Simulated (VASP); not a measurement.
# ZrS (Fm-3m) in VASP: settings compared

Aim: see how the results for ZrS move with the level of theory and the settings. Levels: PBE, PBEsol. Tasks: relaxation of cell and atoms, single point.

Program: VASP 6.6.1. These are calculated values, not measurements. Logs are shortened: lines on timing, memory, paths and dates and some standing lists are left out, and cuts for length are marked.

## (1) Starting point

Symmetry: Fm-3m, No. 225, cubic system. The conventional cell has a = 5.250 Å, b = 5.250 Å, c = 5.250 Å, α = 90.00°, β = 90.00°, γ = 90.00°. Around Zr (site symmetry m-3m) lie 6 S at 2.62 Å. S (site symmetry m-3m) has 6 Zr at 2.62 Å as nearest neighbours.

## (2) Relaxation of cell and atoms, PBE

File INCAR:

```
PREC = Accurate ; ENCUT = 900
EDIFF = 1E-6 ; ISMEAR = -1
SIGMA = 0.05 ; LREAL = False
LASPH = True ; NELM = 60
ALGO = Normal ; ISIF = 3
LWAVE = False ; LCHARG = False
GGA = PE ; IBRION = 2
NSW = 40 ; EDIFFG = -0.005
```

File KPOINTS:

```
regular mesh
0
Gamma
  9 9 9
```

File POSCAR:

```
ZrS
1.0
    0.0000000000      2.6250000000      2.6250000000
    2.6250000000      0.0000000000      2.6250000000
    2.6250000000      2.6250000000      0.0000000000
Zr S
1 1
Direct
    0.0000000000      0.0000000000      0.0000000000
    0.5000000000      0.5000000000      0.5000000000
```

Potentials or basis: VASP PAW PBE potentials, release 64 (Zr_sv_GW, S_GW).

Command:

```bash
$ cat potpaw_PBE.64/Zr_sv_GW/POTCAR potpaw_PBE.64/S_GW/POTCAR > POTCAR
$ mpirun -np 1 vasp_std > vasp.out
```

OUTCAR:

```text
PREC = Accurate
   ENCUT = 900
   EDIFF = 1E-6
   ISMEAR = -1
   LREAL = False
   LASPH = True
   NELM = 60
   ISIF = 3
   GGA = PE
   IBRION = 2
   NSW = 40
   EDIFFG = -0.005

 ion  position               nearest neighbor table
   1  0.000  0.000  0.000-
   2  0.500  0.500  0.500-

  LATTYP: Found a face centered cubic cell.
 ALAT       =     5.2500000000

  Lattice vectors:

 A1 = (   0.0000000000,   2.6250000000,   2.6250000000)
 A2 = (   2.6250000000,   0.0000000000,   2.6250000000)
 A3 = (   2.6250000000,   2.6250000000,   0.0000000000)

Analysis of symmetry for initial positions (statically):
=====================================================================
 Subroutine PRICEL returns:
 Original cell was already a primitive cell.

 Routine SETGRP: Setting up the symmetry group for a
 face centered cubic supercell.

 Subroutine GETGRP returns: Found 48 space group operations
 (whereof 48 operations were pure point group operations)
 out of a pool of 48 trial point group operations.

The static configuration has the point symmetry O_h .

Analysis of symmetry for dynamics (positions and initial velocities):
=====================================================================
 Subroutine PRICEL returns:
 Original cell was already a primitive cell.

 Routine SETGRP: Setting up the symmetry group for a
 face centered cubic supercell.

 Subroutine GETGRP returns: Found 48 space group operations
 (whereof 48 operations were pure point group operations)
 out of a pool of 48 trial point group operations.

The dynamic configuration has the point symmetry O_h .

 Subroutine INISYM returns: Found 48 space group operations
 (whereof 48 operations are pure point group operations),
 and found     1 'primitive' translations

----------------------------------------------------------------------------------------

                                     Primitive cell

  volume of cell :      36.1758

  direct lattice vectors                    reciprocal lattice vectors
     0.000000000  2.625000000  2.625000000    -0.190476190  0.190476190  0.190476190
     2.625000000  0.000000000  2.625000000     0.190476190 -0.190476190  0.190476190
     2.625000000  2.625000000  0.000000000     0.190476190  0.190476190 -0.190476190

  length of vectors
     3.712310601  3.712310601  3.712310601     0.329914440  0.329914440  0.329914440

  position of ions in fractional coordinates (direct lattice)
     0.000000000  0.000000000  0.000000000
     0.500000000  0.500000000  0.500000000

  ion indices of the primitive-cell ions
   primitive index   ion index
                 1           1
                 2           2

----------------------------------------------------------------------------------------

 KPOINTS: regular mesh

Automatic generation of k-mesh.
 Grid dimensions read from file:
 generate k-points for:    9    9    9

 Generating k-lattice:

  Cartesian coordinates                     Fractional coordinates (reciprocal lattice)
    -0.021164021  0.021164021  0.021164021     0.111111111  0.000000000  0.000000000
     0.021164021 -0.021164021  0.021164021     0.000000000  0.111111111  0.000000000
     0.021164021  0.021164021 -0.021164021     0.000000000  0.000000000  0.111111111

  Length of vectors
     0.036657160  0.036657160  0.036657160

  Shift w.r.t. Gamma in fractional coordinates (k-lattice)
     0.000000000  0.000000000  0.000000000

 Subroutine IBZKPT returns following result:
 ===========================================

 Found     35 irreducible k-points:

 Following reciprocal coordinates:
            Coordinates               Weight
  0.000000  0.000000  0.000000      1.000000
  0.111111  0.000000  0.000000      8.000000
  0.222222  0.000000  0.000000      8.000000
  0.333333  0.000000  0.000000      8.000000
  0.444444  0.000000  0.000000      8.000000
  0.111111  0.111111  0.000000      6.000000
[... 16 lines left out ...]
 -0.333333  0.333333  0.000000     12.000000
  0.444444  0.444444  0.000000      6.000000
 [... further k-points ...]
   k-points           NKPTS =     35   k-points in BZ     NKDIM =     35   number of bands    NBANDS=     13
   number of dos      NEDOS =    301   number of ions     NIONS =      2
   total plane-waves  NPLWV =  46656
   dimension x,y,z NGX =    36 NGY =   36 NGZ =   36
   dimension x,y,z NGXF=    72 NGYF=   72 NGZF=   72
   ions per type =               1   1
   NGX,Y,Z   is equivalent  to a cutoff of  16.12, 16.12, 16.12 a.u.
   NGXF,Y,Z  is equivalent  to a cutoff of  32.24, 32.24, 32.24 a.u.
 SYSTEM =  unknown system
   PREC   = accura    normal or accurate (medium, high low for compatibility)
   ISTART =      0    job   : 0-new  1-cont  2-samecut
   ICHARG =      2    charge: 1-file 2-atom 10-const
   ISPIN  =      1    spin polarized calculation?
   LNONCOLLINEAR =      F non collinear calculations
   LSORBIT =      F    spin-orbit coupling
   LASPH  =      T    aspherical Exc in radial PAW
   ENCUT  =  900.0 eV  66.15 Ry    8.13 a.u.   9.08  9.08  9.08*2*pi/ulx,y,z
   NELM   =     60;   NELMIN=  2; NELMDL= -5     # of ELM steps
   EDIFF  = 0.1E-05   stopping-criterion for ELM
   LREAL  =      F    real-space projection
   EDIFFG = -.5E-02   stopping-criterion for IOM
   NSW    =     40    number of steps for IOM
   IBRION =      2    ionic relax: 0-MD 1-quasi-New 2-CG
   NFREE  =      1    steps in history (QN), initial steepest desc. (CG)
   ISIF   =      3    stress and relaxation
   ISYM   =      2    0-nonsym 1-usesym 2-fastsym
   POTIM  = 0.5000    time-step for ionic-motion
   TEBEG  =    0.0;   TEEND  =   0.0 temperature during run
   PSTRESS=    0.0 pullay stress
   NELECT =      18.0000    total number of electrons
   NUPDOWN=      -1.0000    fix difference up-down
   EMIN   =  10.00;   EMAX   =-10.00  energy-range for DOS
   EFERMI =   0.00;   METHOD = LEGACY
   ISMEAR =    -1;   SIGMA  =   0.05  broadening in eV -4-tet -1-fermi 0-gaus
   EFERMI_NEDOS =   21; number of points for ismear=-14 and -15
   IALGO  =     38    algorithm
   IMIX   =      4    mixing-type and parameters
     AMIX     =   0.40;   BMIX     =  1.00
     AMIX_MAG =   1.60;   BMIX_MAG =  1.00
  volume/ion in A,a.u.               =      18.09       122.06
  Fermi-wavevector in a.u.,A,eV,Ry     =   1.297258  2.451462 22.896950  1.682878
  Thomas-Fermi vector in A             =   2.428662
   LORBIT       =      0    0 simple, 1 ext, 2 COOP (PROOUT), +10 PAW based schemes
   GGA     = PE    functional components
   LHFCALC =     F    Hartree Fock is set to
   AEXX    =    0.0000 exact exchange contribution
   IVDW    =     0    specifies the selected vdW correction
   LEPSILON=     F    determine dielectric tensor
   LRPA    =     F    only Hartree local field effects (RPA)
 conjugate gradient relaxation of ions
 non-spin polarized calculation
  energy-cutoff  :      900.00
  volume of cell :       36.18
 maximum number of plane-waves:      2233
   NGX = 19   NGY = 19   NGZ = 19

--------------------------------------- Ionic step        1  -------------------------------------------

 number of electron      18.0000001 magnetization

 Free energy of the ion-electron system (eV)
  ---------------------------------------------------
  ext. energy  EPLUGINS =         0.00000000
  ---------------------------------------------------
  free energy    TOTEN  =       -17.15825447 eV

  energy without entropy =      -17.14628834  energy(sigma->0) =      -17.15227140

------------------------ aborting loop because EDIFF is reached ----------------------------------------

  FORCE on cell =-STRESS in cart. coord.  units (eV):
  Direction    XX          YY          ZZ          XY          YZ          ZX
  --------------------------------------------------------------------------------------
  -------------------------------------------------------------------------------------
  Total       -0.3737066     -0.3737066     -0.3737066     -0.0000000      0.0000000      0.0000000
  in kB      -16.5509714    -16.5509714    -16.5509714     -0.0000000      0.0000000      0.0000000
  external PRESSURE =     -16.5509714 kB  Pullay stress =       0.0000000 kB
[... 57 lines left out ...]
  energy  without entropy=      -17.1461751561  energy(sigma->0) =      -17.15187224

--------------------------------------- Ionic step        3  -------------------------------------------

 number of electron      18.0000000 magnetization

 Free energy of the ion-electron system (eV)
  ---------------------------------------------------
  ext. energy  EPLUGINS =         0.00000000
  ---------------------------------------------------
  free energy    TOTEN  =       -17.16067858 eV

  energy without entropy =      -17.14898835  energy(sigma->0) =      -17.15483346

 E-fermi :  10.7668     XC(G=0): -11.4033

 val. band max:       10.6781610094   @ k =   0.4444   0.1111   0.0000
 cond. band min:      10.7959721624   @ k =  -0.4444   0.2222   0.1111
 fundamental gap:      0.1178111529
 Fermi energy:        10.7668339459

 k-point     1 :       0.0000    0.0000    0.0000
  band No.  band energies     occupation
      1     -39.1655      2.00000
      2     -17.1392      2.00000
      3     -17.1392      2.00000
      4     -17.1392      2.00000
      5      -5.1082      2.00000
      6       7.2599      2.00000
      7       7.2599      2.00000
      8       7.2599      2.00000
      9       9.4444      2.00000
     10       9.4444      2.00000
     11       9.4444      2.00000
     12      10.1271      1.99999
     13      10.1271      1.99999
[... 353 lines left out ...]
 k-point    24 :       0.4444    0.4444    0.0000
  band No.  band energies     occupation
      1     -39.1305      2.00000
      2     -17.4148      2.00000
      3     -17.2480      2.00000
      4     -17.2480      2.00000
      5      -4.2456      2.00000
      6       4.4194      2.00000
      7       6.3145      2.00000
      8       6.3145      2.00000
      9       7.3854      2.00000
     10      11.2831      0.00007
     11      13.2063      0.00000
     12      13.2063      0.00000
     13      13.9617      0.00000

 [... further k-points ...]

------------------------ aborting loop because EDIFF is reached ----------------------------------------

  FORCE on cell =-STRESS in cart. coord.  units (eV):
  Direction    XX          YY          ZZ          XY          YZ          ZX
  --------------------------------------------------------------------------------------
  -------------------------------------------------------------------------------------
  Total        0.0011440      0.0011440      0.0011440      0.0000000      0.0000000     -0.0000000
  in kB        0.0513159      0.0513159      0.0513159      0.0000000      0.0000000     -0.0000000
  external PRESSURE =       0.0513159 kB  Pullay stress =       0.0000000 kB
[... 17 lines left out ...]
  FREE ENERGIE OF THE ION-ELECTRON SYSTEM (eV)
  ---------------------------------------------------
  free  energy   TOTEN  =       -17.1606785848 eV

  energy  without entropy=      -17.1489883452  energy(sigma->0) =      -17.15483346

 reached required accuracy - stopping structural energy minimisation
```

Run time: 97 s. Hardware: 1 thread of Intel Xeon Platinum 8375C at 2.90GHz (Ice Lake), shared host; peak memory 0.26 GiB.

What came out:

* Free energy: -17.1607 eV
* Relaxed volume: 17.86 Å³/atom
* Relaxed cell: a = 3.697 Å, b = 3.697 Å, c = 3.697 Å, α = 60.00°, β = 60.00°, γ = 60.00°
* Space group after relaxing (to 0.05 Å): Fm-3m (No. 225)
* Energy gained by relaxing: 1.2 meV/atom
* Ionic steps: 3
* Pressure after relaxing: 0.0 GPa

Step by step:
| step | energy change (eV) | largest force (eV/Å) | pressure (GPa) | volume (Å³) |
| --- | --- | --- | --- | --- |
| 1 | 0.0000 | 0.0000 | -1.66 | 36.18 |
| 2 | 0.0007 | 0.0000 | 1.97 | 35.21 |
| 3 | -0.0024 | 0.0000 | 0.01 | 35.72 |

Final structure:
```
CELL_PARAMETERS angstrom
0.00000 2.61385 2.61385
2.61385 0.00000 2.61385
2.61385 2.61385 0.00000
ATOMIC_POSITIONS crystal
Zr 0.00000 0.00000 0.00000
S 0.50000 0.50000 0.50000
```

Caveat: the bands computed are all filled at some k points, so no gap is given.

[end of part 1 of 3]
